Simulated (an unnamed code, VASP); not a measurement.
# One calculation of CsH, two programs

```
Cs H
1.0
     0.00000    3.19125    3.19125
     3.19125    0.00000    3.19125
     3.19125    3.19125    0.00000
Cs H
1 1
Cartesian
  0.0000 0.0000 0.0000
  3.1913 3.1913 3.1913
```

Alike in both runs: task electric field gradients; functional PBEsol; k mesh 7 × 7 × 7; occupations fermi-dirac, width 0.02 eV; no spin polarisation.

```csv
,VASP,unnamed code
version,VASP 6.6.1,unnamed code
potentials or method,"VASP PAW PBE potentials, release 64 (Cs_sv, H)","PAW with the unnamed code's default frozen-core files, scalar-relativistic"
plane-wave cutoff (eV),520,420
valence electrons in the cell,10,10
```

|  | VASP | unnamed code | unnamed code less VASP |
| --- | --- | --- | --- |
| gap on the k mesh at the Fermi level (eV) | 2.40 | 2.41 | +0.013 |
| pressure (GPa) | -0.5 | -0.5 | -0.01 |
| Vzz of the field gradient on the site that differs most (V/Å²) | 0.0 | 0.0 | 0.00 |

The functional is the same, so the differences come from potentials, cutoffs and numerics. The unnamed code warned: «gradients_without_spin_orbit».

Caveats: the PAW data sets were made with another functional, which shifts forces and pressure a little (VASP); spin-orbit coupling is left out, which moves the levels of the heavy elements; an odd mesh through Γ misses points on the zone boundary, where band edges often lie.

Time and hardware:

|  | VASP | unnamed code |
| --- | --- | --- |
| wall time | not given | 1.9 s |
| run on | 1 core | 1 thread |
| processor | Intel Xeon Platinum 8488C (Sapphire Rapids) | not recorded |
| launch command | `mpirun -np 1 vasp_std > vasp.out` | `dft run input.yaml --threads 1 --pin off --max-ram 2048MiB --backend cpu --events-out ev --progress --plain --runs-dir out` |

Each time is that of a single run on a host shared with other jobs, which can slow it. A run may also have computed things that aren't shown. The unnamed code was a development build. These times show the scale of the cost.
